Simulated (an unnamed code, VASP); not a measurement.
Given: the input of a run of VASP 6.6.1 on GeSe.

The input INCAR:

```
SYSTEM = GeSe
PREC = Accurate
ENCUT = 520
EDIFF = 1E-6
ISMEAR = 0
SIGMA = 0.012
LREAL = .FALSE.
LASPH = .TRUE.
NELM = 80
ALGO = Fast
ISIF = 2
LWAVE = .FALSE.
LCHARG = .FALSE.
GGA = PE
NBANDS = 50
```

The input KPOINTS:

```
regular mesh
0
G
  3 7 6
  0 0 0
```

POSCAR

```
GeSe
1.0
   10.7900000000      0.0000000000      0.0000000000
    0.0000000000      3.8200000000      0.0000000000
    0.0000000000      0.0000000000      4.3800000000
Se Ge
4 4
Direct
    0.1480000000      0.2500000000      0.5030000000
    0.6480000000      0.2500000000      0.9970000000
    0.3520000000      0.7500000000      0.0030000000
    0.8520000000      0.7500000000      0.4970000000
    0.8790000000      0.2500000000      0.1060000000
    0.3790000000      0.2500000000      0.3940000000
    0.6210000000      0.7500000000      0.6060000000
    0.1210000000      0.7500000000      0.8940000000
```

Potentials or basis: VASP PAW PBE potentials, release 64 (Se, Ge_d).

The run is started by

```sh
$ cat potpaw_PBE.64/Se/POTCAR potpaw_PBE.64/Ge_d/POTCAR > POTCAR
$ mpirun -np 1 vasp_std > vasp.out
```

Task: Translate it to the unnamed code. Potentials there: unnamed-code PAW.

Result: As run (the cutoff follows the program's own potentials):

Contents of input.yaml:

```yaml
crystal:
  lattice:
    - [10.79, 0.0, 0.0]
    - [0.0, 3.82, 0.0]
    - [0.0, 0.0, 4.38]
  atoms:
    - { symbol: Se, position: [0.148, 0.25, 0.503] }
    - { symbol: Se, position: [0.648, 0.25, 0.997] }
    - { symbol: Se, position: [0.352, 0.75, 0.003] }
    - { symbol: Se, position: [0.852, 0.75, 0.497] }
    - { symbol: Ge, position: [0.879, 0.25, 0.106] }
    - { symbol: Ge, position: [0.379, 0.25, 0.394] }
    - { symbol: Ge, position: [0.621, 0.75, 0.606] }
    - { symbol: Ge, position: [0.121, 0.75, 0.894] }
hamiltonian:
  xc: pbe
  pseudopotentials: { kind: paw }
kpoints:
  mp_grid: { grid: [3, 7, 6] }
scf:
  occupations: { method: gaussian, width: 0.012 }
output:
  forces: true
  stress: true
  eigenvalues: true
```

Potentials or basis: unnamed-code PAW.

Run with:

```sh
$ dft run input.yaml --threads 4 --pin off --max-ram 11264MiB --backend cpu --events-out ev --progress --plain --runs-dir out
```

Both were run:

|  | VASP | unnamed code | unnamed code less VASP |
| --- | --- | --- | --- |
| gap on the k mesh at the Fermi level (eV) | 0.63 | 0.64 | +0.008 |
| least direct gap on the mesh (eV) | 0.73 | 0.74 | +0.010 |
| pressure (GPa) | 3.3 | 3.2 | -0.06 |
| largest component of the traceless stress (GPa) | 0.64 | 0.63 | -0.014 |
| rms of the force components (eV/Å) | 0.139 | 0.131 | -0.0084 |

Atom by atom the forces differ by 0.011 eV/Å (rms over components). The two sets of potentials don't hold the same shells in valence.

Caveats: an odd mesh through Γ misses points on the zone boundary, where band edges often lie (VASP); odd divisions of the mesh miss points on the zone boundary, where band edges often lie, so the gap on the mesh can be too wide (unnamed code).

How long it took:

|  | VASP | unnamed code |
| --- | --- | --- |
| wall time | not given | 4.4 s |
| run on | 1 core | 4 threads |
| processor | Intel Xeon Platinum 8259CL (Skylake/Cascade Lake) | Intel Xeon 6975P-C (Granite Rapids) |
| launch command | `mpirun -np 1 vasp_std > vasp.out` | `dft run input.yaml --threads 4 --pin off --max-ram 11264MiB --backend cpu --events-out ev --progress --plain --runs-dir out` |

Each run was timed once on a shared host, so it is rough. A run may also have computed things that aren't shown. The unnamed code was a development build. These times show the scale of the cost.
